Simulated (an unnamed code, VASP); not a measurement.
# LiZn35HO36 (Li-H pair in ZnO): VASP beside the unnamed code, part 2 of 2

Aim: how closely do two programs agree when they are given the same cell, functional and k mesh? The cell is taken from a series of runs on this material, whose earlier steps may have relaxed, scaled, displaced or heated it; both programs get it as it stands.

VASP 6.6.1 and the unnamed code.

So far. Step 2 (VASP: single point, HSE06): The run ends at a pressure of -3.30 GPa, with forces up to 6.3 eV/Å.

## (3) the unnamed code: single point, HSE06

Level of this step: the unnamed code beside VASP: Kohn-Sham DFT, plane waves, HSE06 (unnamed code).

The unnamed code runs on its default PAW (the set named soft_2) files.

The same cell, functional, mesh and smearing now go to the unnamed code.

input.yaml

```yaml
crystal:
  lattice:
    - [9.83855992, 0.0, 0.0]
    - [-4.91927996, 8.52044283, 0.0]
    - [0.0, 0.0, 10.58650209]
  atoms:
    - { symbol: Zn, position: [0.110723411, 0.222024358, 0.251515685] }
    - { symbol: Zn, position: [0.219983016, 0.11001619, 0.001012828] }
    - { symbol: O, position: [0.22007472, 0.10984612, 0.188889947] }
    - { symbol: O, position: [0.111142104, 0.222217384, 0.440264371] }
    - { symbol: Zn, position: [0.110874001, 0.222162157, 0.749499363] }
    - { symbol: Zn, position: [0.227000964, 0.114235187, 0.498168982] }
    - { symbol: O, position: [0.22311141, 0.111766699, 0.689974354] }
    - { symbol: O, position: [0.110995358, 0.222232213, 0.93896513] }
    - { symbol: Zn, position: [0.111369868, 0.55585016, 0.252331216] }
    - { symbol: Zn, position: [0.219962616, 0.443409925, 0.001090447] }
    - { symbol: O, position: [0.220080319, 0.443576918, 0.188979143] }
    - { symbol: O, position: [0.110980862, 0.555106875, 0.440903161] }
    - { symbol: Zn, position: [0.111187887, 0.555532096, 0.748595944] }
    - { symbol: Zn, position: [0.227003714, 0.44608415, 0.498129011] }
    - { symbol: O, position: [0.223077562, 0.444776215, 0.689954111] }
    - { symbol: O, position: [0.111426748, 0.555971769, 0.938374312] }
    - { symbol: Zn, position: [0.111369098, 0.888900495, 0.252342072] }
    - { symbol: Zn, position: [0.222377903, 0.777930121, 0.000436134] }
    - { symbol: O, position: [0.222413446, 0.777900038, 0.189842624] }
    - { symbol: O, position: [0.110951743, 0.889212841, 0.440889761] }
    - { symbol: Zn, position: [0.111259623, 0.889071244, 0.748570368] }
    - { symbol: Zn, position: [0.222380972, 0.777881514, 0.499245387] }
    - { symbol: O, position: [0.222407378, 0.777870373, 0.689519194] }
    - { symbol: O, position: [0.11138812, 0.888888227, 0.938338991] }
    - { symbol: Zn, position: [0.441159227, 0.215424571, 0.24909932] }
    - { symbol: Zn, position: [0.556912696, 0.11001079, 0.001041553] }
    - { symbol: O, position: [0.55667806, 0.109854103, 0.188898697] }
    - { symbol: O, position: [0.443623616, 0.220415534, 0.435902335] }
    - { symbol: Zn, position: [0.437872977, 0.208756869, 0.757578896] }
    - { symbol: Zn, position: [0.554148762, 0.114294553, 0.49818766] }
    - { symbol: O, position: [0.555560929, 0.111653302, 0.689980072] }
    - { symbol: O, position: [0.444646469, 0.222396808, 0.944013788] }
    - { symbol: Zn, position: [0.441178919, 0.559074066, 0.249225884] }
    - { symbol: Zn, position: [0.555711361, 0.444566123, 0.006593702] }
    - { symbol: O, position: [0.555683662, 0.444514208, 0.19663412] }
    - { symbol: O, position: [0.443730737, 0.55653077, 0.436060271] }
    - { symbol: Zn, position: [0.437806267, 0.562479321, 0.757668381] }
    - { symbol: Li, position: [0.55572236, 0.444376578, 0.42134212] }
    - { symbol: O, position: [0.555740256, 0.444603594, 0.712076969] }
    - { symbol: O, position: [0.444608506, 0.55565602, 0.944084642] }
    - { symbol: Zn, position: [0.444443592, 0.888913876, 0.252362601] }
    - { symbol: Zn, position: [0.556868991, 0.780293629, 0.001084736] }
    - { symbol: O, position: [0.556650136, 0.780151836, 0.188945496] }
    - { symbol: O, position: [0.445144805, 0.889294126, 0.440922349] }
    - { symbol: Zn, position: [0.444744666, 0.889028254, 0.74861726] }
    - { symbol: Zn, position: [0.554157741, 0.773243322, 0.498191756] }
    - { symbol: O, position: [0.555602172, 0.777209459, 0.689995481] }
    - { symbol: O, position: [0.444332352, 0.888877693, 0.938365049] }
    - { symbol: Zn, position: [0.778210335, 0.222049951, 0.25151957] }
    - { symbol: Zn, position: [0.889046641, 0.111194664, 0.000507251] }
    - { symbol: O, position: [0.889045119, 0.111205551, 0.189478445] }
    - { symbol: O, position: [0.778004354, 0.222239854, 0.440249137] }
    - { symbol: Zn, position: [0.778166237, 0.222097286, 0.749485637] }
    - { symbol: Zn, position: [0.889051635, 0.111203755, 0.499759525] }
    - { symbol: O, position: [0.889099297, 0.111208023, 0.6897477] }
    - { symbol: O, position: [0.778103946, 0.222197854, 0.938970533] }
    - { symbol: Zn, position: [0.784760721, 0.55907864, 0.249109083] }
    - { symbol: Zn, position: [0.89030782, 0.443370264, 0.00108367] }
    - { symbol: O, position: [0.890391116, 0.443589995, 0.188954524] }
    - { symbol: O, position: [0.779772673, 0.556589977, 0.435907666] }
    - { symbol: Zn, position: [0.791569438, 0.562417006, 0.757643681] }
    - { symbol: Zn, position: [0.885953299, 0.446089647, 0.498130605] }
    - { symbol: O, position: [0.888544929, 0.444685902, 0.689948256] }
    - { symbol: O, position: [0.777892469, 0.555610094, 0.94405139] }
    - { symbol: Zn, position: [0.778192368, 0.889527243, 0.251525824] }
    - { symbol: Zn, position: [0.890277328, 0.780264469, 0.001056134] }
    - { symbol: O, position: [0.890409944, 0.780197075, 0.188920936] }
    - { symbol: O, position: [0.778000844, 0.889114766, 0.440268569] }
    - { symbol: Zn, position: [0.77823937, 0.889426092, 0.749528469] }
    - { symbol: Zn, position: [0.885957787, 0.773203912, 0.498179663] }
    - { symbol: O, position: [0.888578135, 0.777170568, 0.689977452] }
    - { symbol: O, position: [0.778051983, 0.889239593, 0.938977247] }
    - { symbol: H, position: [0.555643544, 0.444922233, 0.586925148] }
basis:
  ecutwfc: 420
  xc_grid: 2
hamiltonian:
  xc: hse06
kpoints:
  mp_grid: { grid: [1, 1, 1] }
scf:
  occupations: { method: fermi_dirac, width: 0.01 }
  max_iter: 120
output:
  forces: true
checkpoint:
  read: "../relax.run"
```

Run with:

```console
$ dft run input.yaml --threads 4 --pin off --max-ram 14131MiB --backend cpu --events-out ev --progress --plain --runs-dir out
```

Numbers of over 12 decimals in the logs are rounded to 6 here.

The program printed:

```text
Warning: checkpoint.read: the run can stay near the saved state's solution: 2 site(s) moved relative to the saved geometry (max |Δs| = 3.247e-2 fractional); the SCF starts from the saved state under `checkpoint.density_extrapolation: transplant`, in force with no word given; its orbitals are not used off its sites. A run without `checkpoint.read` takes nothing of the state. A lower free energy from it at the same positions (and U, V and field ramp, if any) shows a solution that this start missed, and an equal or higher one rules none out (checkpoint.read, Limitations, in the input reference)
exact exchange: scf.exx.singularity resolves to wigner_seitz, which cuts the screened interaction at the faces of the exchange supercell's Wigner-Seitz cell, so that each pair interacts once, at the shortest of its separations (the periodic images that this leaves out come, for a point-like exchange hole, to about 0.010 eV on a filled level). The cut falls within the interaction's reach, and what an exchange supercel [...]
Engine: dft, aarch64-unknown-linux-gnu
Pseudopotentials: kind: paw
Pseudopotential: Zn, paw, valence charge 12, recommended cutoff 420 eV (normal), Zn.paw
Pseudopotential: O, paw, valence charge 6, recommended cutoff 420 eV (normal), O.paw
Pseudopotential: Li, paw, valence charge 3, recommended cutoff 420 eV (normal), Li.paw
Pseudopotential: H, paw, valence charge 1, recommended cutoff 420 eV (normal), H.paw
Functional definition: HSE06
  parameter a = 0.25
  parameter omega = 0.11/bohr
  exchange = pbe_x - a*pbe_x_sr(omega) + a*exact_x_sr(omega)
  correlation = pbe_c
Crystal: 73 atoms, lattice volume = 887.455 Å³
Basis set: ecut = 420 eV, 17351 PW (Γ), exchange–correlation on 144×144×144 points (8 copies of the dense FFT grid, shifted against one another)
Bands: 393, of which v1, the nominal top of the filled ones, is band 320 counted from 1 (319 counted from 0)
Symmetry: 1 space group operations
Space group: P1 (ITA 1), of the structure as read, at distance tolerance 9.6e-5 Å
k-points: 1
Non-local potential: Zn, projectors of the file, l = 0: 2, l = 1: 2, l = 2: 3, l = 3: 1
Non-local potential: O, projectors of the file, l = 0: 2, l = 1: 2, l = 2: 1
Non-local potential: Li, projectors of the file, l = 0: 3, l = 1: 2, l = 2: 1
Non-local potential: H, projectors of the file, l = 0: 2, l = 1: 1
PAW form: soft (Blöchl's): semilocal exchange-correlation on the pseudo side does not see the compensation charge
PAW frozen core: Zn, regenerated for the run's functional, and the local potential with it (the file was generated under x = pbe(κ = 0.804, μ = 0.219515), c = pbe(β = 0.066725))
PAW frozen core: O, regenerated for the run's functional, and the local potential with it (the file was generated under x = pbe(κ = 0.804, μ = 0.219515), c = pbe(β = 0.066725))
PAW one-centre angular grid: Zn, 590 points (default); XC on 64 Gauss nodes
PAW one-centre angular grid: O, 110 points (default); XC on 96 Gauss nodes
PAW one-centre angular grid: Li, 110 points (default); XC on 96 Gauss nodes
PAW one-centre angular grid: H, 110 points (default); XC on 64 Gauss nodes
Initial density: read from a saved state, or passed on in memory by an earlier SCF of this step, an earlier step, the calling program or the single point that the run made first, carried with its atoms to this geometry
Initial wavefunctions: pseudopotential atomic-orbital guess
Functional: x = pbe(κ = 0.804, μ = 0.219515), c = pbe(β = 0.066725), warm-up for x = pbe(κ = 0.804, μ = 0.219515) + 0.25 (exact − pbe) at short range (hse, ω = 0.207870 Å⁻¹), c = pbe(β = 0.066725); HSE06 as pw.x's `hse` composes it (authors' and Libxc's form: `xc: wpbeh`)
iter 1 solved again at ethr=6.38e-4 eV; its pass at ethr=1.00e-1 eV (dr2=4.08e0 eV) is discarded
SCF iter   1: F=—  HF=-136827.328681 eV  |F-HF|=—  |Δ(HF+E_count)|=         —  Δρ=3.22e-2  dr2=4.88e0  ethr=6.38e-4  ⟨swp⟩=7.0  Hψ=2598  notcnv=0
[...]
SCF 4 converged in 2 iterations: F = -136820.589583 eV  dr2 = 3.09e-9
  Residual-converged pass: ⟨swp⟩=3.0  Hψ=884  notcnv=0  max |occ|·‖R‖ = 1.3e-6 eV (tolerance 1.9e-6 eV)  dr2=3.15e-9  dr2_onsite=2.41e-10  max |Δocc| = 0.0e0
hybrid outer 3: dexx = +4.916e-9 eV, tail = 6.74e-9 eV, Δε = 7.95e-5 eV (about 1.71e-5 eV left of the loop's levels), ΔF = 1.63e-4 eV/Å (tail 2.61e-4)
hybrid SCF converged: 3 outer / 15 inner (+8 warm-up), last move |dexx| = 4.92e-9 eV, tail = 6.74e-9 eV
Stability not checked: this state was not tested for a lower state beside it, because the functional holds exact exchange (a hybrid, or Hartree-Fock), whose exchange loop this test does not read (fock_operator; see scf.lower_state_search)
Free energy (F): -136820.589583 eV
Frozen-core exchange: fock
Harris-Foulkes:  -136820.589583 eV  (|F-HF|=2.10e-9)
Internal energy: -136820.589583 eV  (E = F + TS)
E sigma→0 (E₀):  -136820.589583 eV
Fermi energy:    6.577992 eV
--- Per-component energies (eV) ---
  E_band       = -564.646009
  E_kinetic    = 10911.712958
  E_local      = -72790.596157  (includes V_loc(G=0)·N_el)
  E_nonlocal   = 23495.011330
  E_hartree    = 30101.019079
  E_xc         = -5909.635861
  E_vxc        = -4117.316909  (∫ρ·V_xc dr)
  E_exx        = -2177.100370  (= α·E_x^exact, valence–valence)
  E_paw        = -69308.936432  (= ΣΔE_a)
  E_vpaw       = -13911.366252  (= ΣTr[D̂ρ^β])
  E_aug_tail   = 0.073842  (compensation charges beyond the density's cutoff)
  E_ewald      = -51163.601528
  E_core_change = 21.463581  (= ΣΔE_core)
  E_smearing   = -0.000000  (= −TS)
  E_closure    = -0.000024  (closes the sum)
  Σ components = -136820.589583   (vs F -136820.589583, Δ=0.00e0)
--- Forces (eV/Å), atoms counted from 1 ---
  atom   1  Zn    -0.00738075    -0.00529493    -0.00400796
  atom   2  Zn     0.00763664     0.00413805    -0.02554979
  atom   3  O      0.00647845     0.00688927     0.02835047
  atom   4  O      0.01237591     0.00958900    -0.01389035
  atom   5  Zn     0.02149336     0.01230537    -0.01212202
  atom   6  Zn    -0.04533150    -0.01515201     0.06539751
  atom   7  O     -0.02511871    -0.04248355    -0.03074644
  atom   8  O     -0.00216705    -0.00191940     0.01602799
  atom   9  Zn    -0.00063537     0.00410862    -0.00572688
  atom  10  Zn     0.00880106     0.00343417    -0.02562917
  atom  11  O      0.00978798     0.00468115     0.02740290
  atom  12  O      0.00227309    -0.00010024    -0.01361811
  atom  13  Zn     0.00197621    -0.01467470    -0.01027663
  atom  14  Zn    -0.03707009    -0.03113493     0.06902963
  atom  15  O     -0.04632511    -0.00364609    -0.02936217
  atom  16  O     -0.00145358     0.00276680     0.01635740
  atom  17  Zn     0.00254386    -0.00201784    -0.00801818
  atom  18  Zn     0.00066710     0.00028601    -0.01504350
  atom  19  O     -0.00099090    -0.00111809     0.00959615
  atom  20  O      0.00156546     0.00191837    -0.01100270
  atom  21  Zn    -0.01376944     0.00806467    -0.00953270
  atom  22  Zn    -0.00021068    -0.00105146     0.02483691
  atom  23  O     -0.00126799     0.00107702    -0.01275147
  atom  24  O      0.00493051    -0.00284523     0.01665944
[...]
atom  66  Zn    -0.00044825    -0.00729068    -0.02624057
  atom  67  O     -0.00303403    -0.01115210     0.02820730
  atom  68  O     -0.00040674    -0.01642799    -0.01323640
  atom  69  Zn    -0.00290690    -0.02445730    -0.01314561
  atom  70  Zn    -0.01014375     0.04774152     0.06482588
  atom  71  O      0.02265206     0.04197891    -0.03026368
  atom  72  O      0.00086659     0.00424561     0.01671317
  atom  73  H      0.00731419    -0.00691497     6.32272765
  max |Σ_I F_I| component: 9.67e-4 eV/Å
--- Band table (eV) ---
  k-point 0: bands = [... 316 lower, 4.9637, 5.2780, 5.3256, 5.3257, 7.8233]
  guard bands above this table: 72 of the run's 393 bands. The solve was not asked for them (output.publish_guard_bands: true or output.eigenvalues: true publishes all)
```

It took 4.3 min on 4 threads of Arm Neoverse V1, shared host; peak memory 3.1 GiB.

## (4) Side by side

Known differences besides the potentials themselves: exact exchange at q = 0 is treated differently, which shows on coarse meshes; VASP keeps PBE cores, the unnamed code makes them for the functional; the cutoff is 420 eV in the unnamed code and 650 eV in VASP (PREC = Accurate, projectors in real space); VASP takes a coarser grid for exact exchange (PRECFOCK = Fast). Total energies have different zeros and are not compared.

The two programs side by side:

```
              quantity  unnamed  VASP  difference
gap on the k mesh (eV)   2.498  2.469      +0.029
```

Forces on 8 of the 73 atoms, those with the largest forces and the largest differences (eV/Å; atoms numbered as in POSCAR):

```
atom         unnamed x, y, z            VASP x, y, z
Zn15   -0.001, 0.164, -0.110   -0.001, 0.177, -0.115
Zn30  -0.144, -0.080, -0.112  -0.155, -0.086, -0.117
 O49     0.004, 0.140, 0.051     0.003, 0.197, 0.074
 O53    0.126, -0.072, 0.048    0.175, -0.101, 0.070
 O54   -0.010, 0.010, -5.591   -0.011, 0.009, -5.601
 O65   -0.122, -0.075, 0.053   -0.172, -0.104, 0.075
Li72    0.000, 0.001, -0.681    0.001, 0.002, -0.679
 H73    0.007, -0.007, 6.323    0.007, -0.007, 6.287
```

The forces differ by 9.2 meV/Å r.m.s., which is 1.6 % of the r.m.s. force of 0.573 eV/Å (both taken over all components). A gap on the mesh is an upper bound, since the band edges may lie between its points.

## (5) Outcome

| Property | Result |
| --- | --- |
| r.m.s. force difference (single point, HSE06) | 1.6 % of the r.m.s. force |

What this shows: The r.m.s. force difference is 1.6 % of the r.m.s. force (single point, HSE06), within the 3 % picked in this series as the mark of a large difference. Such differences can come from data sets, numerical settings and the points named under the comparisons, not from the functional's error against experiment.

[Lines on the potential files, build, host, timing and source positions are cut from VASP's logs without a mark.]

[Logs are printed without paths, hosts, clocks, repeated set-up lines and the standing remarks that a program may print on its own settings, such as how far it seeks lower states.]

[Hosts, paths, dates, database ids (printed as entryN), source tags and the programs' standing remarks are cut or masked in the printed files.]

[VASP runs that did not converge can be left out without a line of their own.]
